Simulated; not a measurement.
**AgI: the effect of functional**

Crystal: AgI.

```
I Ag
1.0
     0.00000    3.17043    3.17043
     3.17043    0.00000    3.17043
     3.17043    3.17043    0.00000
I Ag
1 1
Direct
  0.75000 0.75000 0.75000
  0.00000 0.00000 0.00000
```

Measurements of this composition are mostly on another form, of space group No. 229.

The cell isn't the ideal one: volume scaled by 0.94.

Alike in all runs:

| Property | Result |
| --- | --- |
| Program | unnamed code |
| Task | single point |
| Potentials or basis | all-electron LAPW, scalar-relativistic |
| Cutoff | 264 eV (chosen from the basis error) |
| Basis error allowed | 0.001 eV/atom |
| k mesh | 7 × 7 × 7 |
| Occupations | fermi-dirac, width 0.05 eV |
| Spin | no spin polarisation |

```csv
functional,gap on the mesh (eV),pressure (GPa)
LDA,?,?
PBEsol,1.19,2.0
r2SCAN,1.83,4.2
```

Q: What does the run with functional LDA give?

A: gap on the mesh 1.06 eV; pressure 0.2 GPa.

Caveats: spin-orbit coupling is left out, which moves the levels of the heavy elements.

Wall times with 2 atoms in the input: LDA single point, 11 s; PBEsol single point, 11 s; r2SCAN single point, 16 s. They ran on one thread of Intel Xeon at 2.7 GHz. Each time covers all that its run computed. The hosts were shared, so the times are rough. The program was a development build.
